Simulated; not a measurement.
ZrSe2:

```
Zr Se
1.0
     3.79800    0.00000    0.00000
    -1.89900    3.28916    0.00000
     0.00000    0.00000    6.19200
Zr Se
1 2
Direct
  0.00000 0.00000 0.00000
  0.66667 0.33333 0.75000
  0.33333 0.66667 0.25000
```

- Program: an electronic-structure code
- Task: relaxation of cell and atoms
- Functional: revPBE
- Potentials or basis: built-in PAW
- Cutoff: 420 eV (not typed: the program's choice for these potentials)
- k mesh: 8 × 8 × 5
- Occupations: fermi-dirac, width 0.05 eV
- Spin: no spin polarisation

At the start: volume 25.78 Å³/atom.

Question: Where does the relaxation end?

Answer: It ends after 15 steps and the volume is 35.19 Å³/atom (+36.5 %); space group P-3m1 (No. 164, to 0.05 Å).

The path:
```tsv
step	energy change (eV)	largest force (eV/Å)	volume (Å³)
1	0.0000	0.3324	77.35
2	-0.0241	0.5945	83.94
3	-0.0758	0.1058	88.09
4	-0.0968	0.1058	88.04
5	-0.1070	0.0554	90.26
6	-0.1110	0.0324	93.19
7	-0.1114	0.0014	93.67
8	-0.1198	0.0002	93.67
9	-0.1252	0.0006	96.56
10	-0.1294	0.0366	100.35
11	-0.1304	0.0231	101.81
12	-0.1310	0.0385	105.79
13	-0.1312	0.0003	105.75
14	-0.1312	0.0001	105.56
15	-0.1332	0.0009	105.56
```

Final structure:
```
CELL_PARAMETERS angstrom
3.83087 0.00000 0.00000
-1.91544 3.31763 0.00000
0.00000 0.00000 8.30584
ATOMIC_POSITIONS crystal
Zr 0.00000 0.00000 0.00000
Se 0.66667 0.33333 0.80963
Se 0.33333 0.66667 0.19037
```

Caveat: the volume moved by over 15 %; the plane-wave basis is chosen anew once the cell has moved, so the energies of steps on either side of that aren't comparable; this functional lacks dispersion, which binds the layers, so the pressure and a relaxed spacing across them are unreliable, and here the layers came unbound; the volume moved by +36 % from the deposited cell, more than functionals usually miss; the PAW data sets come from PBE, with cores solved anew for the run's functional, which leaves a small shift of forces and pressure.

Cost: the revPBE cell relaxation behind this (3 atoms in its input) needed 36 s (wall time) on 2 threads of Arm Neoverse V2, with a peak memory of 0.43 GiB. Launch command: `dft run input.yaml --threads 2 --pin off --max-ram 5120MiB --backend cpu --events-out ev --progress --plain --runs-dir out`. The host was shared, so the time is rough. The program was a development build.
